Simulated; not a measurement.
# NaNbN₂: input, output and frames of a trajectory

Level of theory: DFT PBEsol, scalar-relativistic, plane waves, PAW. The runs took a 420 eV cutoff, a shifted (0.5, 0.5, 0.5 steps) 2×2×2 mesh and Fermi–Dirac smearing (0.22 eV). The mesh is coarse. No spin polarisation.

16 atoms, starting at 1.10 times the perfect crystal's volume (space group R-3m, the cell as given, not relaxed at this level); Langevin thermostat at 2600 K (friction 0.005 fs⁻¹), fixed cell; 30 steps of 8 fs. The run is short and not equilibrated. The time step is too long for these atoms, so the motion is inaccurate.

Self-consistency was reached.

Command:
```bash
dft run input.yaml --threads 4 --pin off --max-ram 5120MiB --backend cpu --events-out ev --progress --plain --runs-dir out
```

Input:
```yaml
crystal:
  lattice:
    - [3.2456260954, -5.6215892996, 0.0]
    - [-3.2456260954, -5.6215892996, 0.0]
    - [0.0, -3.7477261998, -5.8264535976]
  atoms:
    - { symbol: Na, position: [0.0, 0.0, 0.5] }
    - { symbol: Na, position: [0.5, 0.0, 0.5] }
    - { symbol: Na, position: [0.0, 0.5, 0.5] }
    - { symbol: Na, position: [0.5, 0.5, 0.5] }
    - { symbol: Nb, position: [0.5, 0.5, 0.0] }
    - { symbol: Nb, position: [0.0, 0.5, 0.0] }
    - { symbol: Nb, position: [0.5, 0.0, 0.0] }
    - { symbol: Nb, position: [0.0, 0.0, 0.0] }
    - { symbol: "N", position: [0.23214882, 0.23214882, 0.80355354] }
    - { symbol: "N", position: [0.73214882, 0.23214882, 0.80355354] }
    - { symbol: "N", position: [0.23214882, 0.73214882, 0.80355354] }
    - { symbol: "N", position: [0.73214882, 0.73214882, 0.80355354] }
    - { symbol: "N", position: [0.76785118, 0.76785118, 0.19644646] }
    - { symbol: "N", position: [0.26785118, 0.76785118, 0.19644646] }
    - { symbol: "N", position: [0.76785118, 0.26785118, 0.19644646] }
    - { symbol: "N", position: [0.26785118, 0.26785118, 0.19644646] }
basis:
  ecutwfc: 420
kpoints:
  mp_grid: { grid: [2, 2, 2], shift: [0.5, 0.5, 0.5] }
hamiltonian:
  xc: pbesol
scf:
  occupations: { method: fermi_dirac, width: 0.2241 }
  lower_state_search: "off"
  convergence: { dr2_threshold: 1.0e-07 }
output:
  forces: true
  stress: true
md:
  timestep: 8.0
  n_steps: 30
  ensemble: nvt_langevin
  temperature: 2600.0
  initial_velocities: maxwell_boltzmann
  seed: 89132
  friction: 0.005
```

Output (its end):
```
...
SCF converged after 11 iterations
Free energy (F): -26922.587742 eV
Harris-Foulkes:  -26922.587742 eV  (|F-HF|=4.82e-8)
Internal energy: -26922.493488 eV  (E = F + TS)
E sigma→0 (E₀):  -26922.540615 eV
Entropy (-TS):   -0.094254 eV (-5.891 meV/atom)
Fermi energy:    9.697842 eV
--- Per-component energies (eV) ---
  E_band       = -1294.949554
  E_kinetic    = 3101.546372
  E_local      = -10468.615094  (includes V_loc(G=0)·N_el)
  E_nonlocal   = 1308.890995
  E_hartree    = 3578.839154
  E_xc         = -1328.587151
  E_vxc        = -1657.551633  (∫ρ·V_xc dr)
  E_paw        = -14058.603648  (= ΣΔE_a)
  E_vpaw       = -736.896213  (= ΣTr[D̂ρ^β])
  E_aug_tail   = 0.000594  (compensation charges beyond the density's cutoff)
  E_ewald      = -9057.163111
  E_core_change = 1.198401  (= ΣΔE_core)
  E_smearing   = -0.094254  (= −TS)
  E_closure    = 0.000000  (closes the sum)
  Σ components = -26922.587742   (vs F -26922.587742, Δ=0.00e0)
--- Forces (eV/Å), atoms counted from 1 ---
  atom   1  Na    -0.66119323     0.66997062    -0.98429422
  atom   2  Na    -0.51500675    -0.34372987    -0.30737429
  atom   3  Na    -0.26570223    -0.06144067    -0.28800866
  atom   4  Na     0.40010931    -0.32356878    -1.57100615
  atom   5  Nb     1.83152244    -0.49754964    -1.68774750
  atom   6  Nb     0.49710826    -1.34157818     3.51503620
  atom   7  Nb    -3.43463992    -0.02844967    -0.52674370
  atom   8  Nb    -2.51783146     0.54335644     2.48627264
  atom   9  N     -0.79205810    -1.12145810    -1.04761674
  atom  10  N     -0.76595253    -0.38596565     0.58427716
  atom  11  N     -0.98712609    -1.07947581    -0.74076737
  atom  12  N      2.83373146     3.79886561     2.48383766
  atom  13  N      1.22357124     1.05073414    -1.22130254
  atom  14  N      2.37322739    -1.32113921    -0.85311426
  atom  15  N      1.15755004    -0.68281686    -1.13858420
  atom  16  N     -0.37736359     1.12430422     1.29712215
  max |Σ_I F_I| component: 5.86e-5 eV/Å
--- Stress (GPa, compression-positive) ---
        2.609780       1.293077      -4.138808
        1.293077      -0.222808       0.280840
       -4.138807       0.280839       1.253118
  P = ⅓ Tr σ = 1.2134 GPa (12.134 kbar)
--- MD trajectory: 30 steps, t = 0.0 → 240.0 fs ---
  final state: T = 1718.1 K   F+E_penalty+E_count = -26922.58774176 eV   E_kin = 3.553207 eV
```

Frames along the run (Å, eV/Å; dE is the potential energy from the first frame):

```xyz
16
Lattice="3.246 -5.622 0.000 -3.246 -5.622 0.000 0.000 -3.748 -5.826" Properties=species:S:1:pos:R:3:forces:R:3 pbc="T T T" time_fs=0.00 dE_eV=0.0000 T_K=2438
Na    0.000   -1.874   -2.913    0.000    0.000    0.000
Na    1.623   -4.685   -2.913    0.000    0.000    0.000
Na   -1.623   -4.685   -2.913    0.000    0.000    0.000
Na    0.000   -7.495   -2.913    0.000    0.000    0.000
Nb    0.000   -5.622    0.000    0.000    0.000    0.000
Nb   -1.623   -2.811    0.000    0.000    0.000    0.000
Nb    1.623   -2.811    0.000    0.000    0.000    0.000
Nb    0.000    0.000    0.000    0.000    0.000    0.000
N     0.000   -5.622   -4.682    0.000    0.046   -1.484
N     1.623   -8.432   -4.682    0.000    0.046   -1.484
N    -1.623   -8.432   -4.682    0.000    0.046   -1.484
N     0.000  -11.243   -4.682    0.000    0.046   -1.484
N     0.000   -9.369   -1.145    0.000   -0.046    1.484
N    -1.623   -6.559   -1.145    0.000   -0.046    1.484
N     1.623   -6.559   -1.145    0.000   -0.046    1.484
N     0.000   -3.748   -1.145    0.000   -0.046    1.484
16
Lattice="3.246 -5.622 0.000 -3.246 -5.622 0.000 0.000 -3.748 -5.826" Properties=species:S:1:pos:R:3:forces:R:3 pbc="T T T" time_fs=16.00 dE_eV=2.0024 T_K=1990
Na    0.181   -1.812   -2.845   -0.651   -0.100    0.061
Na    1.671   -4.785   -2.864   -0.123   -0.068    0.043
Na   -1.611   -4.976   -2.855   -0.197    1.252   -0.139
Na    0.013   -7.410   -3.039    0.349   -0.595    0.392
Nb    0.020   -5.716    0.025    0.658   -0.715   -0.748
Nb   -1.599   -2.781   -0.052    0.371    0.654   -1.784
Nb    1.495   -2.725   -0.087    0.543   -0.909   -0.361
Nb    0.038    0.084    0.246   -2.320    0.592   -2.595
N     0.010   -5.580   -4.517    0.286   -0.354   -2.504
N     1.506   -8.394   -4.752    1.124   -0.056   -0.650
N    -1.538   -8.494   -5.045   -0.682    1.053    3.298
N    -0.098  -11.276   -4.944    0.542   -0.041    0.833
N    -0.086   -9.675   -1.306    0.244    1.516    2.464
N    -1.535   -6.402   -1.179   -0.323   -2.712    0.975
N     1.772   -6.627   -1.012   -1.186   -0.293    0.209
N    -0.127   -3.647   -1.140    1.364    0.777    0.506
16
Lattice="3.246 -5.622 0.000 -3.246 -5.622 0.000 0.000 -3.748 -5.826" Properties=species:S:1:pos:R:3:forces:R:3 pbc="T T T" time_fs=40.00 dE_eV=2.3528 T_K=2013
Na    0.314   -1.730   -2.713   -1.075   -0.385   -0.906
Na    1.748   -4.889   -2.880   -0.061    0.415    0.137
Na   -1.653   -5.133   -2.841    0.109    1.193    0.093
Na   -0.054   -7.406   -3.157    0.624   -0.496    0.148
Nb    0.090   -5.868    0.036   -0.850    0.475    0.827
Nb   -1.605   -2.809   -0.171   -1.053   -2.050    0.644
Nb    1.357   -2.643   -0.216    2.505   -2.135    1.829
Nb   -0.063    0.230    0.505    1.165    0.475   -1.867
N     0.118   -5.648   -4.789   -1.270    0.387    1.267
N     1.580   -8.272   -4.900   -1.284   -0.558    2.806
N    -1.597   -8.301   -4.540   -0.563   -0.216   -1.079
N    -0.064  -11.332   -4.922    0.641    1.020    1.313
N    -0.037   -9.694   -0.953    2.165    2.036   -0.914
N    -1.517   -6.663   -1.103    1.229    2.082   -1.091
N     1.757   -6.424   -0.697   -0.736   -2.088   -2.756
N    -0.007   -3.619   -1.191   -1.545   -0.156   -0.451
16
Lattice="3.246 -5.622 0.000 -3.246 -5.622 0.000 0.000 -3.748 -5.826" Properties=species:S:1:pos:R:3:forces:R:3 pbc="T T T" time_fs=56.00 dE_eV=3.5632 T_K=1461
Na    0.249   -1.696   -2.765   -1.349    0.369   -0.014
Na    1.761   -4.883   -2.942   -0.343    0.334    0.213
Na   -1.590   -5.050   -2.874    0.227    0.821    0.292
Na   -0.092   -7.437   -3.211    0.686    0.210    0.771
Nb    0.151   -5.961    0.075   -1.068    0.838    0.974
Nb   -1.648   -2.897   -0.231    4.996    3.012    3.629
Nb    1.275   -2.651   -0.275    1.144    0.297    1.924
Nb   -0.138    0.297    0.609    2.236   -0.431   -1.251
N     0.093   -5.584   -4.827   -0.012    0.276    0.286
N     1.529   -8.288   -4.516    0.358   -0.803   -1.363
N    -1.783   -8.308   -4.223   -0.897   -1.051   -3.414
N     0.079  -11.228   -4.511    0.457    1.484   -2.623
N     0.308   -9.381   -0.838   -6.621   -4.036   -2.748
N    -1.515   -6.541   -1.078    0.903   -1.163    0.608
N     1.736   -6.294   -0.958   -1.266   -1.699    0.494
N    -0.075   -3.719   -1.389    0.549    1.542    2.221
16
Lattice="3.246 -5.622 0.000 -3.246 -5.622 0.000 0.000 -3.748 -5.826" Properties=species:S:1:pos:R:3:forces:R:3 pbc="T T T" time_fs=72.00 dE_eV=4.1030 T_K=1510
Na    0.038   -1.623   -2.863   -0.782    0.687    0.562
Na    1.679   -4.785   -2.868    0.160    0.296   -0.016
Na   -1.469   -4.891   -2.907    0.078    0.361    0.994
Na   -0.055   -7.412   -3.197   -0.442    0.257    1.088
Nb    0.187   -6.025    0.156    0.134    4.026   -2.630
Nb   -1.627   -2.925   -0.238   -3.699    1.692    1.163
Nb    1.190   -2.670   -0.287    5.595    1.999    3.919
Nb   -0.126    0.354    0.681   -5.894   -4.334   -6.815
N     0.025   -5.499   -4.744   -0.125   -1.099   -0.628
N     1.435   -8.402   -4.330    0.784   -0.244   -2.102
N    -2.075   -8.359   -4.354    7.413    3.666    2.778
N     0.381  -11.035   -4.491   -0.354   -3.338    0.513
N    -0.092   -9.353   -0.910    0.914    0.328    0.955
N    -1.425   -6.585   -0.948   -1.178   -0.509   -0.596
N     1.518   -6.388   -1.264   -0.857   -2.471    2.517
N    -0.108   -3.526   -1.230   -1.747   -1.318   -1.702
16
Lattice="3.246 -5.622 0.000 -3.246 -5.622 0.000 0.000 -3.748 -5.826" Properties=species:S:1:pos:R:3:forces:R:3 pbc="T T T" time_fs=96.00 dE_eV=4.0045 T_K=1665
Na   -0.341   -1.435   -2.846    0.657   -0.338    0.335
Na    1.548   -4.624   -2.646   -0.015    0.248    0.013
Na   -1.325   -4.615   -2.840   -0.966   -0.943   -0.060
Na   -0.145   -7.345   -3.106    0.216    0.137    0.610
Nb    0.156   -5.996    0.223   -2.448   -0.508   -2.207
Nb   -1.782   -2.901   -0.161    0.593   -1.991   -1.066
Nb    1.260   -2.626   -0.185   -1.312   -0.458   -0.948
Nb   -0.152    0.338    0.602    4.561   -1.630   -0.433
N     0.107   -5.404   -4.668    0.120   -0.439    0.051
N     1.389   -8.601   -4.694   -0.332    1.806    2.807
N    -1.675   -7.928   -4.468   -2.422   -3.991   -1.020
N     0.541  -11.300   -4.645   -3.233    2.539    3.042
N    -0.422   -9.519   -0.683    2.417    1.212   -2.464
N    -1.542   -6.647   -1.018   -0.482    0.720    0.214
N     1.142   -6.857   -1.170    0.816    2.293   -0.797
N    -0.226   -3.540   -1.322    1.830    1.342    1.923
16
Lattice="3.246 -5.622 0.000 -3.246 -5.622 0.000 0.000 -3.748 -5.826" Properties=species:S:1:pos:R:3:forces:R:3 pbc="T T T" time_fs=112.00 dE_eV=3.5194 T_K=1952
Na   -0.593   -1.356   -2.826    0.714   -0.530    0.227
Na    1.529   -4.439   -2.453    0.089   -0.667   -1.192
Na   -1.356   -4.548   -2.757   -0.651   -0.498   -0.178
Na   -0.138   -7.326   -2.942   -0.802   -0.171   -0.809
Nb    0.023   -6.004    0.220   -0.052    2.996   -0.931
Nb   -1.904   -2.934   -0.109    0.956    2.365   -1.550
Nb    1.313   -2.608   -0.144   -1.641    0.889    1.228
Nb   -0.058    0.343    0.512   -8.382   -7.543   -3.378
N     0.276   -5.225   -4.539   -0.389   -2.144   -0.495
N     1.294   -8.444   -4.556    1.350    0.115   -0.822
N    -1.960   -8.273   -4.752    8.144    4.419    4.841
N     0.203  -11.139   -4.409    0.239   -1.487   -1.436
N    -0.211   -9.476   -0.919    1.229    1.820   -0.344
N    -1.708   -6.535   -1.080    0.311    0.128    0.983
N     0.995   -6.753   -1.219    1.539   -0.076    2.327
N     0.017   -3.409   -1.252   -2.653    0.384    1.530
16
Lattice="3.246 -5.622 0.000 -3.246 -5.622 0.000 0.000 -3.748 -5.826" Properties=species:S:1:pos:R:3:forces:R:3 pbc="T T T" time_fs=128.00 dE_eV=3.7826 T_K=1926
Na   -0.681   -1.316   -2.849    0.412   -1.131    0.954
Na    1.502   -4.267   -2.346   -0.177   -0.600   -1.482
Na   -1.478   -4.485   -2.649   -0.416   -0.394   -0.542
Na   -0.203   -7.295   -2.825   -0.289   -0.045   -0.660
Nb   -0.106   -5.974    0.197   -0.643    2.952    3.874
Nb   -1.950   -2.906   -0.107    3.195    1.409    1.918
Nb    1.358   -2.607   -0.053   -2.422   -0.465    1.670
Nb   -0.043    0.237    0.460    1.686   -2.165    1.869
N     0.438   -5.312   -4.509   -2.356    1.382    0.223
N     1.409   -8.263   -4.575    2.358   -1.356   -2.103
N    -1.537   -8.272   -4.509   -3.592   -0.126   -2.206
N    -0.111  -11.186   -4.302    1.282    1.479   -4.238
N     0.091   -9.139   -1.304   -2.355   -1.968    1.337
N    -1.786   -6.483   -0.963    0.614    0.721   -0.019
N     1.054   -6.698   -1.006    2.356    0.917   -0.610
N    -0.198   -3.244   -1.035    0.347   -0.610    0.015
16
Lattice="3.246 -5.622 0.000 -3.246 -5.622 0.000 0.000 -3.748 -5.826" Properties=species:S:1:pos:R:3:forces:R:3 pbc="T T T" time_fs=144.00 dE_eV=2.6018 T_K=1951
Na   -0.733   -1.377   -2.863    0.680   -0.282    0.270
Na    1.561   -4.132   -2.411   -0.734   -0.841   -1.030
Na   -1.552   -4.484   -2.574    0.167   -0.474   -0.544
Na   -0.289   -7.292   -2.812   -0.077    0.469   -0.280
Nb   -0.208   -5.899    0.249    1.379    4.467   -1.738
Nb   -1.924   -2.811   -0.096   -1.257    0.648   -0.064
Nb    1.350   -2.650    0.061   -1.289    0.174    0.731
Nb   -0.011    0.094    0.444    2.325   -1.792   -0.876
N     0.276   -5.338   -4.457   -0.930   -0.415    0.460
N     1.791   -8.328   -4.877   -3.380    2.520    1.516
N    -1.605   -8.228   -4.561   -1.346   -0.735   -1.012
N    -0.310  -11.164   -4.686    1.376   -2.468    2.357
N     0.118   -9.037   -1.462   -0.539   -0.391    2.948
N    -1.718   -6.427   -0.876   -0.006   -0.297   -1.106
N     1.393   -6.492   -0.859   -0.369    0.744    0.423
N    -0.326   -3.198   -0.876    4.000   -1.328   -2.054
16
Lattice="3.246 -5.622 0.000 -3.246 -5.622 0.000 0.000 -3.748 -5.826" Properties=species:S:1:pos:R:3:forces:R:3 pbc="T T T" time_fs=168.00 dE_eV=3.1198 T_K=1717
Na   -0.713   -1.511   -2.902    0.822   -0.309    0.539
Na    1.591   -4.087   -2.572   -0.351   -0.642    0.152
Na   -1.763   -4.632   -2.443    0.246    0.301   -0.750
Na   -0.387   -7.262   -2.761   -0.137    0.223    0.062
Nb   -0.241   -5.658    0.316    0.964   -0.041   -1.601
Nb   -1.888   -2.612   -0.059    1.070   -0.463    0.589
Nb    1.266   -2.693    0.304    0.245    0.668   -2.700
Nb    0.032   -0.128    0.380   -1.924    2.189   -1.084
N    -0.321   -5.386   -4.285    2.362   -0.026   -1.506
N     1.558   -8.079   -4.947    0.637   -2.569    3.418
N    -1.853   -8.254   -4.711    1.000   -0.689    1.074
N    -0.069  -11.299   -4.647   -1.362    2.693    0.796
N     0.074   -8.992   -1.057   -1.678   -0.551   -1.765
N    -1.561   -6.262   -0.993   -1.515   -0.893    2.179
N     1.467   -6.183   -0.691    0.501   -1.396   -0.955
N    -0.035   -3.475   -1.086   -0.880    1.508    1.551
16
Lattice="3.246 -5.622 0.000 -3.246 -5.622 0.000 0.000 -3.748 -5.826" Properties=species:S:1:pos:R:3:forces:R:3 pbc="T T T" time_fs=184.00 dE_eV=1.5732 T_K=2192
Na   -0.608   -1.684   -2.773    0.725   -0.041   -0.021
Na    1.562   -4.156   -2.643   -0.123   -0.440    0.402
Na   -1.893   -4.691   -2.505    0.164    0.571   -0.219
Na   -0.420   -7.169   -2.657    0.121   -0.289    0.065
Nb   -0.220   -5.502    0.339    0.682    0.987    1.238
Nb   -1.840   -2.492   -0.013   -2.472   -2.440   -0.348
Nb    1.233   -2.687    0.383    1.471   -4.337   -1.858
Nb    0.005   -0.196    0.295   -1.733    5.522    0.578
N    -0.300   -5.481   -4.380    1.913   -0.189   -0.827
N     1.483   -8.192   -4.575   -0.551    1.563   -0.348
N    -1.776   -8.343   -4.606   -0.295   -0.039    0.524
N     0.080  -10.855   -4.408   -1.137   -0.837   -0.736
N    -0.080   -8.998   -0.958    0.218    0.776    0.917
N    -1.743   -6.311   -0.726   -0.166   -1.753   -1.434
N     1.511   -6.308   -0.838    0.504   -0.423   -0.114
N    -0.170   -3.529   -1.004    0.680    1.368    2.180
16
Lattice="3.246 -5.622 0.000 -3.246 -5.622 0.000 0.000 -3.748 -5.826" Properties=species:S:1:pos:R:3:forces:R:3 pbc="T T T" time_fs=200.00 dE_eV=2.8929 T_K=1787
Na   -0.437   -1.902   -2.524    1.000   -0.306   -1.577
Na    1.602   -4.265   -2.656   -0.120   -0.635    0.371
Na   -2.006   -4.643   -2.632    1.069    0.695    1.056
Na   -0.459   -7.107   -2.485    0.555   -0.390   -0.552
Nb   -0.211   -5.362    0.396   -0.640    0.322    2.011
Nb   -1.854   -2.437   -0.011   -0.564   -1.429    1.494
Nb    1.305   -2.760    0.360    2.484   -2.052   -0.414
Nb   -0.041   -0.109    0.240    1.201    1.659    1.439
N    -0.021   -5.642   -4.534   -3.346    3.904    2.820
N     1.399   -8.138   -4.351    0.209   -0.922   -0.816
N    -1.833   -8.524   -4.459   -0.197    0.770   -0.771
N     0.102  -10.548   -4.294   -0.336   -2.996   -2.082
N    -0.120   -8.991   -0.743    0.219   -0.632   -0.333
N    -1.888   -6.611   -0.657    1.117    2.724   -2.208
N     1.688   -6.509   -1.095   -1.414    1.330    2.011
N    -0.137   -3.400   -0.663   -1.237   -2.042   -2.449
16
Lattice="3.246 -5.622 0.000 -3.246 -5.622 0.000 0.000 -3.748 -5.826" Properties=species:S:1:pos:R:3:forces:R:3 pbc="T T T" time_fs=224.00 dE_eV=1.9185 T_K=2301
Na    0.001   -2.188   -2.330   -0.180    0.968   -1.535
Na    1.710   -4.496   -2.583   -0.468   -0.599   -0.164
Na   -1.929   -4.428   -2.646    0.312   -0.414   -0.163
Na   -0.413   -6.957   -2.218    0.914   -0.155   -1.486
Nb   -0.316   -5.168    0.561   -1.409   -3.845   -1.194
Nb   -1.836   -2.356   -0.001   -0.833    0.818    1.861
Nb    1.474   -2.887    0.335    0.288    2.478    0.100
Nb   -0.057    0.059    0.201    0.789   -1.727   -0.366
N    -0.164   -5.200   -4.391   -0.587   -1.824   -0.670
N     1.194   -8.271   -4.384    1.671    2.131    0.642
N    -1.962   -8.538   -4.367    1.334    1.170    0.583
N     0.084  -10.974   -4.660   -2.518   -0.196    1.349
N    -0.202   -9.209   -0.658   -0.930    0.836   -0.735
N    -2.015   -6.458   -0.949   -0.275    0.573    1.525
N     1.498   -6.322   -0.908    0.209   -0.673   -0.366
N    -0.341   -3.673   -0.755    1.682    0.461    0.617
16
Lattice="3.246 -5.622 0.000 -3.246 -5.622 0.000 0.000 -3.748 -5.826" Properties=species:S:1:pos:R:3:forces:R:3 pbc="T T T" time_fs=240.00 dE_eV=2.9270 T_K=1718
Na    0.336   -2.250   -2.314   -0.661    0.670   -0.984
Na    1.794   -4.738   -2.607   -0.515   -0.344   -0.307
Na   -1.689   -4.388   -2.618   -0.266   -0.061   -0.288
Na   -0.393   -6.906   -2.128    0.400   -0.324   -1.571
Nb   -0.387   -5.138    0.599    1.832   -0.498   -1.688
Nb   -1.830   -2.272   -0.001    0.497   -1.342    3.515
Nb    1.575   -2.909    0.351   -3.435   -0.028   -0.527
Nb   -0.041    0.135    0.177   -2.518    0.543    2.486
N    -0.342   -5.249   -4.506   -0.792   -1.121   -1.048
N     1.290   -8.180   -4.364   -0.766   -0.386    0.584
N    -1.792   -8.192   -4.245   -0.987   -1.079   -0.741
N    -0.330  -11.326   -4.761    2.834    3.799    2.484
N    -0.436   -9.347   -0.840    1.224    1.051   -1.221
N    -2.119   -6.149   -0.966    2.373   -1.321   -0.853
N     1.249   -6.214   -0.720    1.158   -0.683   -1.139
N    -0.340   -3.758   -0.822   -0.377    1.124    1.297
```

Wall time of the runs with 16 atoms in the input: PBEsol single point, 2.2 s; PBEsol dynamics run, 94 s. They ran on 4 threads (processor not recorded). The times give a sense of scale, and aren't a controlled comparison. The program was a development build.
